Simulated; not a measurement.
**MgSe (F-43m), a film clamped to a substrate**

Method: DFT r2SCAN, scalar-relativistic, plane waves, PAW. Cutoff 500 eV, Γ-centred 8×8×8 k-points, Gaussian smearing of 0.05 eV. No spin polarisation. Energies are free energies at this smearing, counted from the undisturbed cell; pressure is positive in compression.

The undisturbed cell (as given, not relaxed at this level; it stands at 0.2 GPa; this zinc-blende form isn't the usual structure):

```xyz
2
Lattice="0.0000 2.9689 2.9689 2.9689 0.0000 2.9689 2.9689 2.9689 0.0000" Properties=species:S:1:pos:R:3 pbc="T T T"
Mg    0.0000    0.0000    0.0000
Se    1.4845    1.4845    1.4845
```

The cell (2 atoms, V0 = 52.34 Å³) is strained by p along both x and y and by q along z, fractional coordinates fixed. τp = (1/V0) ∂E/∂p = (σxx + σyy)(1 + p)(1 + q) and τq = (1/V0) ∂E/∂q = σzz(1 + p)², with tension positive.

```
     p q  ΔE (meV/atom)  τp (GPa)  τq (GPa)
 0.000   0.000           0.00     -0.46     -0.23
-0.015   0.000           5.20     -3.83     -1.61
 0.015   0.000           2.70      2.62      1.02
 0.000  -0.015           1.74     -1.82     -1.19
 0.000   0.015           0.60      0.81      0.72
```

**Question.** Get the second derivatives of the energy density.

**Answer.** Central differences give A = ∂τp/∂p = 215 GPa (C11 + C22 + 2 C12), C = ∂τq/∂q = 64 GPa (C33) and the cross term B = ∂τq/∂p = 88 GPa (C13 + C23); ∂τp/∂q = 88 GPa must equal B, and any difference shows higher-order terms. The ions are clamped. In a cubic crystal C11 = C = 64, C12 = B/2 = 44 GPa and A should be 2(C11 + C12) = 215 GPa; the bulk modulus is (C11 + 2 C12)/3 = 50 GPa.

**Question.** A film of this crystal grows with z along the normal on a substrate that imposes p. How does its thickness respond, and what does the misfit cost?

**Answer.** Count p and q from the stress-free cell. A free surface needs τq = 0, so q = −(B/C) p = -1.38 p. The energy density left is (A − B²/C) p²/2 = M p², with the biaxial modulus M = 47 GPa; a misfit of 1 % costs 0.77 meV/atom, against 1.76 meV/atom if the thickness were held.

Cost: 20 of the runs behind this (r2SCAN single point; inputs of 2 atoms) took 2.5 to 5 s of wall time each (median 4.6 s), on one thread (processor not recorded). The program was a development build.
